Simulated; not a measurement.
# Sn2Ir (Fm-3m): settings compared

The runs below take Sn2Ir through relaxation of cell and atoms, single point, with BLYP, PBE.

Program: an electronic-structure code. These are calculated values, not measurements. Logs are shortened: lines on timing, memory, paths and dates and some standing lists are left out, and cuts for length are marked.

**1. The crystal as given**

It takes space group Fm-3m (No. 225, cubic). Conventional cell: a = 6.338 Å, b = 6.338 Å, c = 6.338 Å, α = 90.00°, β = 90.00°, γ = 90.00°. Around Ir (site symmetry m-3m) lie 8 Sn at 2.74 Å. Sn (site symmetry -43m) is surrounded by 4 Ir at 2.74 Å.

**2. Relaxation of cell and atoms, BLYP**

Input file input.yaml:

```yaml
crystal:
  lattice:
    - [0.0, 3.169, 3.169]
    - [3.169, 0.0, 3.169]
    - [3.169, 3.169, 0.0]
  atoms:
    - { symbol: Ir, position: [0.0, 0.0, 0.0] }
    - { symbol: Sn, position: [0.75, 0.75, 0.75] }
    - { symbol: Sn, position: [0.25, 0.25, 0.25] }
hamiltonian:
  xc: blyp
  pseudopotentials: { kind: paw }
kpoints:
  mp_grid: { grid: [7, 7, 7] }
scf:
  occupations: { method: fermi_dirac, width: 0.05 }
output:
  forces: true
  stress: true
  eigenvalues: true
relax:
  f_tol: 0.01
  max_steps: 40
  cell: { stress_tol: 0.05 }
```

Potentials or basis: built-in PAW.

Command:

```console
dft run input.yaml --threads 2 --pin off --max-ram 5632MiB --backend cpu --events-out ev --progress --plain --runs-dir out
```

The log of the run:

```text
Warning: RAYON_NUM_THREADS=2 ignored (pool sized by the plan → 2); use --threads N
Engine: dft, aarch64-unknown-linux-gnu
Pseudopotentials: kind: paw
Pseudopotential: Ir, paw, valence charge 17, recommended cutoff 420 eV (normal), Ir.paw
Pseudopotential: Sn, paw, valence charge 14, recommended cutoff 420 eV (normal), Sn.paw
Functional definition: BLYP
  parameter beta = 0.0042
  parameter a = 0.04918
  parameter b = 0.132
  parameter c = 0.2533
  parameter d = 0.349
  exchange = b88_x(beta = beta)
  correlation = lyp_c(a = a, b = b, c = c, d = d)
Crystal: 3 atoms, lattice volume = 63.650 Å³
Basis set: ecut = 420 eV, 1243 PW (Γ), exchange–correlation on 60×60×60 points (8 copies of the dense FFT grid, shifted against one another)
Bands: 27, of which v1, the nominal top of the filled ones, is band 23 counted from 1 (22 counted from 0)
Symmetry: 48 space group operations
Space group: Fm-3m (ITA 225), of the structure as read, at distance tolerance 4.0e-5 Å
k-points: 20 of 343
Non-local potential: Ir, projectors of the file, l = 0: 3, l = 1: 2, l = 2: 2, l = 3: 1
Non-local potential: Sn, projectors of the file, l = 0: 2, l = 1: 2, l = 2: 2, l = 3: 2
PAW form: soft (Blöchl's): semilocal exchange-correlation on the pseudo side does not see the compensation charge
PAW frozen core: Ir, regenerated for the run's functional, and the local potential with it (the file was generated under x = pbe(κ = 0.804, μ = 0.2195149727645171), c = pbe(β = 0.06672455060314922))
PAW frozen core: Sn, regenerated for the run's functional, and the local potential with it (the file was generated under x = pbe(κ = 0.804, μ = 0.2195149727645171), c = pbe(β = 0.06672455060314922))
PAW one-centre angular grid: Ir, 590 points (default); XC on 64 Gauss nodes
PAW one-centre angular grid: Sn, 590 points (default); XC on 64 Gauss nodes
[... 51 lines left out ...]
preconditioner: auto → LDOS  [metal: Δε(μ)=0.133 eV  Ē_g=16.468 eV  σ=0.050 eV  W_gap=0.49  n_scr=14 (ndim 8)  ℏωp=26.8 eV  f_vac=0.050  D(μ)=1.45/eV (n_scr^D=14)  β→1.0]
SCF iter   2: F=—  HF=-24042.553384 eV  |F-HF|=—  |Δ(HF+E_count)|=   1.54e-3  Δρ=3.40e-5  dr2=5.06e-7  ethr=9.00e-9  ⟨swp⟩=2.3  Hψ=994  notcnv=0
SCF iter   3: F=—  HF=-24042.553384 eV  |F-HF|=—  |Δ(HF+E_count)|=   2.68e-7  Δρ=1.32e-5  dr2=8.67e-8  ethr=1.12e-9  ⟨swp⟩=2.0  Hψ=906  notcnv=0
SCF iter   4: F=—  HF=-24042.553384 eV  |F-HF|=—  |Δ(HF+E_count)|=   1.28e-7  Δρ=3.13e-6  dr2=4.58e-9  ethr=1.93e-10  ⟨swp⟩=2.0  Hψ=888  notcnv=0
SCF iter   5: F=—  HF=-24042.553384 eV  |F-HF|=—  |Δ(HF+E_count)|=   9.24e-9  Δρ=5.08e-7  dr2=1.36e-10  ethr=1.02e-11  ⟨swp⟩=2.0  Hψ=899  notcnv=0
SCF iter   6: F=-24042.553384 eV  HF=-24042.553384 eV  |F-HF|=0.00e0  |Δ(HF+E_count)|=  1.96e-10  Δρ=8.44e-8  dr2=5.36e-12  ethr=1.00e-12  ⟨swp⟩=6.5  Hψ=2517  notcnv=0
SCF 5 converged in 6 iterations: F = -24042.553384 eV  dr2 = 5.36e-12
relax step   5: F+E_penalty+E_count = -24042.55338421 eV  Δ(F+E_penalty+E_count) = -3.100e-3 eV  max|allowed force component| = 3.932e-17 eV/Å  Δτ_max = 0.0000 Å  P = -0.021 GPa  Ω = 71.148 Å³  stress off target by 2.10e-2 GPa  SCF on the basis re-selected at this cell (its energy is not comparable with the rows above)  (6 SCF iters)
basis re-selected at this cell: Δ(F+E_penalty+E_count) = -3.100e-3 eV, ΔP = -0.006 GPa vs the last step (what re-selecting the basis moved, of the pressure what is left beyond the Pulay correction that the steps carried, after the strain that the cell walked since its last selection, with what the two solves' SCF thresholds leave and, on support functions, any second-order correction that the steps lacked; it is no measure of the basis error at this ecutwfc). The dense FFT grid was sized anew with the basis: this SCF ran on 32×32×32 points, the steps before it on 30×30×30, so part of this shift can come from that change (see relax.cell in the input reference). This SCF's stress stands 2.10e-2 GPa from its target on what of the cell is left free (relax.cell.stress_tol is 5.00e-2 GPa) and its largest allowed force component is 3.93e-17 eV/Å (relax.f_tol is 1.00e-2 eV/Å): within both
SCF converged after 6 iterations
Free energy (F): -24042.553384 eV
Harris-Foulkes:  -24042.553384 eV  (|F-HF|=0.00e0)
Internal energy: -24042.541217 eV  (E = F + TS)
E sigma→0 (E₀):  -24042.547301 eV
Entropy (-TS):   -0.012167 eV (-4.056 meV/atom)
Fermi energy:    13.196036 eV
--- Per-component energies (eV) ---
  E_band       = -362.650151
  E_kinetic    = 999.368129
  E_local      = -3531.445006  (includes V_loc(G=0)·N_el)
  E_nonlocal   = 7.652609
  E_hartree    = 1792.157680
  E_xc         = -1023.220048
  E_vxc        = -482.135885  (∫ρ·V_xc dr)
  E_paw        = -17566.126250  (= ΣΔE_a)
  E_vpaw       = -940.405338  (= ΣTr[D̂ρ^β])
  E_aug_tail   = 0.000042  (compensation charges beyond the density's cutoff)
  E_ewald      = -4720.825970
  E_core_change = -0.102403  (= ΣΔE_core)
  E_smearing   = -0.012167  (= −TS)
  E_closure    = 0.000000  (closes the sum)
  Σ components = -24042.553384   (vs F -24042.553384, Δ=0.00e0)
--- Forces (eV/Å), atoms counted from 1 ---
  atom   1  Ir     0.00000000    -0.00000000    -0.00000000
  atom   2  Sn    -0.00000000     0.00000000    -0.00000000
  atom   3  Sn     0.00000000     0.00000000     0.00000000
  max |Σ_I F_I| component: 4.16e-17 eV/Å
--- Stress (GPa, compression-positive) ---
       -0.021021       0.000000       0.000000
        0.000000      -0.021021       0.000000
        0.000000       0.000000      -0.021021
  P = ⅓ Tr σ = -0.0210 GPa (-0.210 kbar)
--- Band table (eV; the first three rows and the last of 20) ---
  k-point 0: bands = ["-78.0469", "-34.9371", "-34.9371", "-34.9371", "-8.2150", "-8.2150", "-8.1297", "-8.1297", "-8.1297", "-8.0199", "-8.0199", "-8.0199", "-7.9283", "-7.9283", "2.5625", "9.4774", "9.4774", "9.4774", "10.2637", "11.4714", "11.4714", "16.5736", "16.5736", "16.5736", "16.7625", "16.7625", "16.7625"]
  k-point 1: bands = ["-78.0469", "-34.9372", "-34.9371", "-34.9371", "-8.2010", "-8.2010", "-8.1274", "-8.1240", "-8.1240", "-8.0250", "-8.0250", "-8.0236", "-7.9428", "-7.9428", "2.7879", "8.3597", "9.5875", "9.5875", "11.4017", "11.4017", "11.4880", "14.2751", "15.5809", "15.5809", "16.7201", "17.0773", "17.0773"]
  k-point 2: bands = ["-78.0469", "-34.9375", "-34.9372", "-34.9372", "-8.1617", "-8.1617", "-8.1169", "-8.1083", "-8.1083", "-8.0395", "-8.0395", "-8.0374", "-7.9833", "-7.9833", "3.4384", "7.0759", "9.8361", "9.8361", "11.3360", "11.3360", "11.8891", "13.2623", "14.4021", "14.4021", "15.9068", "17.0745", "17.0745"]
  k-point 19: bands = ["-78.0469", "-34.9376", "-34.9376", "-34.9373", "-8.1510", "-8.1424", "-8.1194", "-8.0996", "-8.0739", "-8.0687", "-8.0512", "-8.0369", "-8.0068", "-7.9923", "5.7739", "5.8001", "8.3414", "9.3531", "10.9349", "10.9767", "11.3892", "11.7265", "12.6232", "15.4589", "16.7246", "18.2806", "19.2946"]
--- Relaxed structure (4 steps of the walk, 4 accepted, 1 SCFs on fresh bases) ---
  F+E_penalty+E_count = -24042.55338421 eV   max|allowed force component| = 3.932e-17 eV/Å   (the final SCF, on the basis selected at the relaxed cell)
  cell:  # Å, volume = 71.1480 Å³
    - [-1.5031347279819171e-33, 3.288850660648505, 3.288850660648505]
    - [3.288850660648505, 9.29905374281163e-34, 3.288850660648505]
    - [3.288850660648505, 3.288850660648505, -3.1846075205597437e-34]
  atoms:
    - { symbol: Ir, position: [-3.4151706624640335e-34, 2.2950586745944714e-34, 5.335462124667744e-34] }
    - { symbol: Sn, position: [0.7500000000000001, 0.7500000000000001, 0.7500000000000001] }
    - { symbol: Sn, position: [0.25, 0.25, 0.25] }
```

Run time: 7.1 s. Hardware: 2 threads of Arm Neoverse V1, shared host; peak memory 0.37 GiB.

What came out:

```yaml
Free_energy: -24042.5534 eV
Relaxed_volume: 23.72 Å³/atom
Relaxed_cell: a = 4.651 Å, b = 4.651 Å, c = 4.651 Å, α = 60.00°, β = 60.00°, γ = 60.00°
Space_group_after_relaxing_to_0.05_Å: Fm-3m (No. 225)
Energy_gained_by_relaxing: 89.5 meV/atom
Ionic_steps: 5
Pressure_after_relaxing: 0.0 GPa
Band_gap_on_the_k_mesh: none (metal or under the smearing width)
```

Step by step:
```csv
step,energy change (eV),largest force (eV/Å),volume (Å³)
1,0.0000,0.0000,63.65
2,-0.2465,0.0000,73.42
3,-0.2644,0.0000,71.65
4,-0.2655,0.0000,71.15
5,-0.2686,0.0000,71.15
```

Final structure:
```xyz
3
Lattice="0.0000 3.2889 3.2889 3.2889 0.0000 3.2889 3.2889 3.2889 0.0000" Properties=species:S:1:pos:R:3 pbc="T T T"
Ir    0.0000    0.0000    0.0000
Sn    4.9333    4.9333    4.9333
Sn    1.6444    1.6444    1.6444
```

Levels at points of the mesh, in eV from the Fermi level:
| k point | band 19 | band 20 | band 21 | band 22 | band 23 | band 24 | band 25 | band 26 |
| --- | --- | --- | --- | --- | --- | --- | --- | --- |
| (0.00, 0.00, 0.00) | -2.93 | -1.72 | -1.72 | 3.38 | 3.38 | 3.38 | 3.57 | 3.57 |

Caveat: the plane-wave basis is chosen anew once the cell has moved, so the energies of steps on either side of that aren't comparable; the volume moved by +12 % from the deposited cell, more than functionals usually miss; the PAW data sets come from PBE, with cores solved anew for the run's functional, which leaves a small shift of forces and pressure. BLYP gives volumes clearly too large for solids.

**3. Single point, PBE**

Changes to input.yaml since step 2:

```diff
@@ -10,3 +10,3 @@
 hamiltonian:
-  xc: blyp
+  xc: pbe
   pseudopotentials: { kind: paw }
@@ -15,3 +15,3 @@
 scf:
-  occupations: { method: fermi_dirac, width: 0.05 }
+  occupations: { method: gaussian, width: 0.012 }
 output:
@@ -20,5 +20,5 @@
   eigenvalues: true
-relax:
-  f_tol: 0.01
-  max_steps: 40
-  cell: { stress_tol: 0.05 }
+  write_density: true
+  write_potential: true
+  elf: true
+  volumetric_format: npy
```

Potentials or basis: built-in PAW.

Command:

```console
dft run input.yaml --threads 2 --pin off --max-ram 5632MiB --backend cpu --events-out ev --progress --plain --runs-dir out
```

The log of the run:

```text
Warning: RAYON_NUM_THREADS=2 ignored (pool sized by the plan → 2); use --threads N
[... 4 set-up lines as earlier in the session ...]
Functional definition: PBE
  parameter kappa = 0.804
  parameter beta = 0.06672455060314922
  exchange = pbe_x(kappa = kappa, mu = beta*pi^2/3)
  correlation = pbe_c(beta = beta)
Crystal: 3 atoms, lattice volume = 63.650 Å³
Basis set: ecut = 420 eV, 1243 PW (Γ), exchange–correlation on 60×60×60 points (8 copies of the dense FFT grid, shifted against one another)
Bands: 27, of which v1, the nominal top of the filled ones, is band 23 counted from 1 (22 counted from 0)
[... 2 set-up lines as earlier in the session ...]
k-points: 20 of 343
[... 5 set-up lines as earlier in the session ...]
Initial density: superposition of atomic densities (neutral atoms: chi_scale 0, normalization atom), corrected by the library's trained network
Initial wavefunctions: pseudopotential atomic-orbital guess
Functional: x = pbe(κ = 0.804, μ = 0.2195149727645171), c = pbe(β = 0.06672455060314922)
SCF iter   1: F=—  HF=-23984.499694 eV  |F-HF|=—  |Δ(HF+E_count)|=         —  Δρ=2.35e-3  dr2=4.08e-3  ethr=1.77e-3  ⟨swp⟩=6.5  Hψ=2352  notcnv=0
preconditioner: auto → LDOS  [insulator: Δε(μ)=0.154 eV  Ē_g=17.043 eV  σ=0.012 eV  W_gap=0.88  n_scr=14 (ndim 8)  ℏωp=28.3 eV  f_vac=0.036  D(μ)=1.70/eV (n_scr^D=14)  ε∞_Penn≈3.8  β→1.0]
SCF iter   2: F=—  HF=-23984.499966 eV  |F-HF|=—  |Δ(HF+E_count)|=   2.72e-4  Δρ=1.19e-3  dr2=7.54e-4  ethr=9.08e-6  ⟨swp⟩=2.6  Hψ=1002  notcnv=0  defer=15
SCF iter   3: F=—  HF=-23984.499888 eV  |F-HF|=—  |Δ(HF+E_count)|=   7.77e-5  Δρ=2.87e-4  dr2=7.19e-5  ethr=1.68e-6  ⟨swp⟩=2.2  Hψ=1035  notcnv=0  defer=15
SCF iter   4: F=—  HF=-23984.499885 eV  |F-HF|=—  |Δ(HF+E_count)|=   2.47e-6  Δρ=5.35e-5  dr2=2.92e-6  ethr=1.60e-7  ⟨swp⟩=2.0  Hψ=655  notcnv=0  defer=15
iter 5 did not close the SCF: its close was put off for the readings that it lacked (scf_convergence_deferred on its scf_iter line)
SCF iter   5: F=-23984.499885 eV  HF=-23984.499885 eV  |F-HF|=2.77e-8  |Δ(HF+E_count)|=   2.72e-7  Δρ=8.46e-6  dr2=3.75e-8  ethr=6.49e-9  ⟨swp⟩=2.0  Hψ=661  notcnv=0  defer=15
SCF iter   6: F=-23984.499885 eV  HF=-23984.499885 eV  |F-HF|=1.16e-10  |Δ(HF+E_count)|=   6.84e-9  Δρ=1.22e-6  dr2=6.98e-10  ethr=8.34e-11  ⟨swp⟩=8.2  Hψ=3575  notcnv=0
SCF 1 converged in 6 iterations: F = -23984.499885 eV  dr2 = 6.98e-10
SCF converged after 6 iterations
Free energy (F): -23984.499885 eV
Harris-Foulkes:  -23984.499885 eV  (|F-HF|=1.16e-10)
Internal energy: -23984.499763 eV  (E = F + TS)
E sigma→0 (E₀):  -23984.499824 eV
Entropy (-TS):   -0.000122 eV (-0.041 meV/atom)
Fermi energy:    14.785248 eV
--- Per-component energies (eV) ---
  E_band       = -301.675016
  E_kinetic    = 1002.806953
  E_local      = -3255.645757  (includes V_loc(G=0)·N_el)
  E_nonlocal   = 10.668767
  E_hartree    = 1693.973846
  E_xc         = -1033.311573
  E_vxc        = -493.220173  (∫ρ·V_xc dr)
  E_paw        = -17503.625824  (= ΣΔE_a)
  E_vpaw       = -954.232893  (= ΣTr[D̂ρ^β])
  E_aug_tail   = 0.000063  (compensation charges beyond the density's cutoff)
  E_ewald      = -4899.366238
  E_smearing   = -0.000122  (= −TS)
  E_closure    = -0.000000  (closes the sum)
  Σ components = -23984.499885   (vs F -23984.499885, Δ=0.00e0)
--- Forces (eV/Å), atoms counted from 1 ---
  atom   1  Ir    -0.00000000     0.00000000     0.00000000
  atom   2  Sn    -0.00000000     0.00000000    -0.00000000
  atom   3  Sn     0.00000000    -0.00000000     0.00000000
  max |Σ_I F_I| component: 3.70e-17 eV/Å
--- Stress (GPa, compression-positive) ---
        5.171530       0.000000       0.000000
        0.000000       5.171530       0.000000
        0.000000      -0.000000       5.171530
  P = ⅓ Tr σ = 5.1715 GPa (51.715 kbar)
--- Band table (eV; the first three rows and the last of 20) ---
  k-point 0: bands = ["-76.6929", "-33.6401", "-33.6401", "-33.6401", "-6.7400", "-6.7400", "-6.6216", "-6.6216", "-6.6216", "-6.4626", "-6.4626", "-6.4626", "-6.3284", "-6.3284", "3.2662", "10.4188", "10.4188", "10.4188", "12.6472", "12.6666", "12.6666", "18.4414", "18.4414", "18.4414", "18.7700", "18.7700", "18.7700"]
  k-point 1: bands = ["-76.6929", "-33.6404", "-33.6401", "-33.6401", "-6.7199", "-6.7199", "-6.6196", "-6.6135", "-6.6135", "-6.4700", "-6.4700", "-6.4673", "-6.3495", "-6.3495", "3.5188", "9.5768", "10.5451", "10.5451", "12.5787", "12.5787", "13.5873", "15.9493", "17.3285", "17.3285", "18.5720", "18.9954", "18.9954"]
  k-point 2: bands = ["-76.6929", "-33.6409", "-33.6401", "-33.6401", "-6.6637", "-6.6637", "-6.6063", "-6.5910", "-6.5910", "-6.4910", "-6.4910", "-6.4872", "-6.4080", "-6.4080", "4.2476", "8.2811", "10.8260", "10.8260", "12.4961", "12.4961", "13.3441", "15.3220", "15.9879", "15.9879", "17.8462", "19.0102", "19.0102"]
  k-point 19: bands = ["-76.6929", "-33.6411", "-33.6409", "-33.6403", "-6.6474", "-6.6363", "-6.6102", "-6.5792", "-6.5404", "-6.5338", "-6.5096", "-6.4863", "-6.4433", "-6.4217", "6.9390", "7.0298", "9.2751", "10.2394", "12.1006", "12.1096", "12.6296", "12.9841", "14.0064", "17.4849", "18.8584", "20.1822", "21.3746"]
```

rho_z.tsv:

```text
# z_ang	rho[e/angstrom^3]
# format = dft-planar-average/11
# lattice	0.000000000	3.169000000	3.169000000
# lattice	3.169000000	0.000000000	3.169000000
# lattice	3.169000000	3.169000000	0.000000000
# sites	3
# site	77	0.000000000	0.000000000	0.000000000
# site	50	4.753500000	4.753500000	4.753500000
# site	50	1.584500000	1.584500000	1.584500000
0.000000	1.008727e0
0.149388	9.987682e-1
0.298776	9.694881e-1
0.448164	9.285240e-1
0.597552	8.961032e-1
0.746940	8.911535e-1
[... 22 lines left out ...]
4.182867	9.694881e-1
4.332255	9.987682e-1
```

v_z.tsv:

```text
# z_ang	v_es[eV]	v_tot[eV]
# format = dft-planar-average/11
# xc	pbe
# density_cutoff_ev	1680
# datasets	Ir=:simpson_from_first_knot:soft	Sn=:simpson_from_first_knot:soft
# lattice	0.000000000	3.169000000	3.169000000
# lattice	3.169000000	0.000000000	3.169000000
# lattice	3.169000000	3.169000000	0.000000000
# sites	3
# site	77	0.000000000	0.000000000	0.000000000
# site	50	4.753500000	4.753500000	4.753500000
# site	50	1.584500000	1.584500000	1.584500000
0.000000	2.950285e0	-1.020142e1
0.149388	3.146042e0	-1.001704e1
0.298776	3.781352e0	-9.405063e0
0.448164	4.968917e0	-8.225980e0
0.597552	6.704702e0	-6.444232e0
0.746940	8.772065e0	-4.243123e0
[... 22 lines left out ...]
4.182867	3.781352e0	-9.405063e0
4.332255	3.146042e0	-1.001704e1
```

It took 1.6 s on 2 threads of Arm Neoverse V1, shared host; peak memory 0.34 GiB.

Results:

* Free energy: -23984.4999 eV
* Pressure: 5.2 GPa
* Band gap on the k mesh: none (metal or under the smearing width)
